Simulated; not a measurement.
## AlRu films: biaxial stress and wafer bow

Plane-wave DFT, PBEsol, scalar-relativistic PAW potentials, cutoff 420 eV, no spin-orbit coupling; no spin polarisation. AlRu in space group Pm-3m, a structure that wasn't matched to a measured phase, strained equally along a and b of the conventional cell, with c and the atoms relaxed within the symmetry (a film with c along the normal). Stress is the in-plane mean, tension positive.

| strain (%) | stress (GPa) | E − E(0) (meV/atom) |
| --- | --- | --- |
| -4.5 | ? | 63.4 |
| -3.0 | -11.43 | 27.6 |
| -1.5 | -5.52 | 6.7 |
| +0.0 | 0.07 | 0.0 |
| +1.5 | 5.10 | 6.6 |
| +3.0 | 9.68 | 25.0 |
| +4.5 | 13.96 | 54.4 |

Question: Fit the stress, get the biaxial modulus and predict the missing row.

Answer: A parabola through the given rows is σ = 0.02 + 3.528 ε -0.0967 ε² GPa (ε in %), so M = dσ/dε = 353 GPa at zero. It predicts -17.81 GPa at -4.5 %; the run gave -17.69 GPa. The miss is 0.12 GPa, so the fit holds even one step beyond its range. The negative square term means that the film is stiffer in compression than in tension. The energies check it: E/V = Mε² at small strain, and a cubic fit with V = 13.18 Å³/atom gives M = 353 GPa, in agreement.

Question: How much does a 20 nm film at +0.5 % strain bow a 300 mm Si(001) wafer 775 μm thick?

Answer: The fit, without its small constant, gives σ = 1.74 GPa. Stoney's formula, κ = 6σt_f/(M_s t_s²) with M_s = 180.5 GPa for Si(001) (literature), gives |κ| = 1.93×10⁻³ m⁻¹ and a bow κr²/2 = 21.7 μm at r = 150 mm, with the film side concave (tension pulls the edges up). This assumes a single-crystal or fully textured, unrelaxed film at 0 K.

The cell has no gap in any row, so the stresses hang on mesh and smearing.

Cost: about 6.1 core-minutes for the runs cited, on Arm Neoverse V1 (shared hosts).

The stress climbs less steeply with each step from compression to tension, and at equal strain magnitude compression always costs more energy, 63.4 against 54.4 meV/atom at the largest strain. This is ordinary bond anharmonicity: shortening in-plane contacts meets steeply rising Pauli repulsion, while stretching them weakens orbital overlap and the restoring force. Relaxation along the normal relieves part of the load but doesn't remove this asymmetry. The large modulus of 353 GPa probably reflects directional Ru d–Al p hybridisation on top of metallic cohesion, as is typical of aluminides of the late transition metals.

At the small strain used for the wafer, the response is almost linear, so the predicted bow depends far more on the strain actually retained in the film than on the curvature of the fit. The smooth curves support an elastic description along this one path, but they don't establish that a film could reach the larger strains, since symmetry-breaking shear, dislocations and cracking were not open to the cell.
